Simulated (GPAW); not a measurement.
Runs of GPAW 26.7.0 on AlN. Symmetry: P6_3mc, No. 186, hexagonal system. Conventional cell: a = 3.113 Å, b = 3.113 Å, c = 4.981 Å, α = 90.00°, β = 90.00°, γ = 120.00°. Al (site symmetry 3m) is surrounded by 4 N at 1.89 Å. N (site symmetry 3m) is surrounded by 4 Al at 1.89 Å. 

| task | level | potentials or basis | cell | cutoff (eV) | eigensolver | optimizer | fmax | max steps | band path | gap on the mesh (eV) | pressure (GPa) | relaxed volume (Å³/atom) | largest force (eV/Å) |
| --- | --- | --- | --- | --- | --- | --- | --- | --- | --- | --- | --- | --- | --- |
| relaxation of cell and atoms | TPSS+D4 | GPAW PAW data sets (gpaw-data 1.2.1), pw | relaxed | 800 | davidson | LBFGS | 0.02 eV/Å | 100 | - | 4.29 | 0.0 | 10.29 | 0.01 |
| band structure | PBE | SG15 ONCV 1.2, pw | as given | 1100 | - | - | - | - | GMKGALHA,LM,KH | 4.23 | 3.1 | - | 0.13 |
| band structure | SOGGA | PAW data sets generated in the run's folder for this functional, pw | as given | 800 | - | - | - | - | GMKGALHA,LM,KH | (a) | 0.8 | - | 0.13 |
| relaxation of cell and atoms | BP86 | PAW data sets generated in the run's folder for this functional, pw | relaxed | 800 | - | LBFGS | 0.01 eV/Å | 40 | - | 4.08 | 0.0 | (b) | 0.01 |
| band structure | r2SCAN | GPAW PAW data sets (gpaw-data 1.2.1), pw | as given | 800 | - | - | - | - | GMKGALHA,LM,KH | 4.95 | -0.3 | - | 0.13 |
| relaxation of cell and atoms | PBE | GPAW PAW data sets (gpaw-data 1.2.1), pw | relaxed | 800 | - | BFGS | 0.01 eV/Å | 100 | - | 4.01 | 0.0 | 10.69 | 0.01 |
| band structure | MS2 | GPAW PAW data sets (gpaw-data 1.2.1), pw | as given | 800 | - | - | - | - | GMKGALHA,LM,KH | 4.59 | -0.1 | - | 0.12 |
| band structure | vdW-DF-cx | GPAW PAW data sets (gpaw-data 1.2.1), pw | as given | 800 | - | - | - | - | GMKGALHA,LM,KH | 4.29 | - | - | 0.14 |

Alike in all rows: no spin polarisation; k mesh 7 × 7 × 4; smearing fermi-dirac 0.05 eV.

Task: Estimate the missing entries.

Result: (a) 4.16; (b) 10.70.

Caveats: the PAW data sets were made with another functional, which shifts forces and pressure a little (some runs); the real-space grid changes only in steps as the cell moves (some runs); an odd mesh through Γ misses points on the zone boundary, where band edges often lie (some runs).

Not every run made on this cell is shown here.

Timing: 8 timed runs behind this (inputs of 4 atoms) needed 41 s to 32 min of wall time each (median 1.8 min), on one thread of various AMD EPYC, Arm Neoverse and Intel Xeon processors. Among them: SOGGA band structure, 41 s; BP86 cell relaxation, 53 s; r2SCAN band structure, 87 s; PBE cell relaxation, 2.1 min; MS2 band structure, 3.3 min; TPSS+D4 cell relaxation, 32 min. The times give a sense of scale, and aren't a controlled comparison. The hosts were shared with other jobs.
